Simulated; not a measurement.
**Nb: the effect of functional**

Nb:

```
Nb
1.0
     0.00000    2.11500    2.11500
     2.11500    0.00000    2.11500
     2.11500    2.11500    0.00000
Nb
1
Direct
  0.00000 0.00000 0.00000
```

This isn't the form of Nb at room conditions, which is bcc.

Alike in all runs:

| Quantity | Value |
| --- | --- |
| Program | unnamed code |
| Task | band structure |
| Potentials or basis | all-electron LAPW, scalar-relativistic |
| Cutoff | 200 eV (chosen from the basis error) |
| Basis error allowed | 0.001 eV/atom |
| k mesh | 11 × 11 × 11 |
| Occupations | fermi-dirac, width 0.05 eV |
| Spin | no spin polarisation |

One run gave: pressure -7.4 GPa. Which functional did it use?
A. LDA
B. r2SCAN
C. PBEsol

C.

```csv
functional,pressure (GPa)
PBEsol,-7.4
LDA,-11.0
r2SCAN,-2.5
```

Wall time of the runs: LDA band structure, 4.2 s; PBEsol band structure, 5.2 s; r2SCAN band structure, 5.2 s. They ran on one thread of AMD EPYC 7R13 (Zen 3). Each time covers all that its run computed. The hosts were shared, and the program was a development build.
